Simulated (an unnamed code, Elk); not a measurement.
**Do Elk and the unnamed code agree on Ti (P6_3/mmc)?**

```xyz
2
Lattice="2.9500 0.0000 0.0000 -1.4750 2.5548 0.0000 0.0000 0.0000 4.6800" Properties=species:S:1:pos:R:3 pbc="T T T"
Ti    0.0000    1.7032    1.1700
Ti    1.4750    0.8516    3.5100
```

Cell and positions are as listed in the database, not relaxed. Both programs use LDA, scalar-relativistic bands, a 10×10×6 mesh for the density and a 20×20×12 mesh for the levels. Elk 11.2.3 with local patches: APW+lo, RKmax 7.5, extra and conduction local orbitals on the fine mesh. The unnamed code: LAPW with a basis error target of 1 meV/atom.

(1) How do the interband spectra along x compare, as means of ε₂ over windows of 3 eV (independent particles; Gaussian lines of σ = 0.15 eV in the unnamed code, Lorentzian lines of half width 0.14 eV in Elk)?

(2) And the Drude plasma energy along x?

Results:

(1) 

```tsv
window (eV)	Elk	unnamed code	unnamed code/Elk
3 to 6	8.56	8.47	0.99
6 to 9	2.77	2.72	0.98
9 to 12	2.24	2.31	1.03
12 to 15	0.97	0.94	0.97
15 to 18	0.48	0.45	0.96
```

Lorentzian tails move some weight between windows, most of all next to a gap or a strong peak.

(2) Elk's sum at the mesh points (smearing 0.14 eV) gives 4.05 eV, the unnamed code's at the mesh points (smearing 0.027 eV) 3.85 eV, and a sum over the unnamed code's slopes with each state quadratic over its cell 3.82 eV. Sums at mesh points hang on mesh and smearing, so their spread is mostly sampling and not basis.

Caveats: cell far from its zero-pressure volume under this functional; these sums move with the mesh, by several per cent and more for small sheets.

Wall-clock times with 2 atoms in the input: LDA band structure in the unnamed code, 42 s, on one thread of Intel Xeon 6975P-C (Granite Rapids). The times give a sense of scale. The hosts were shared, and the unnamed code was a development build.
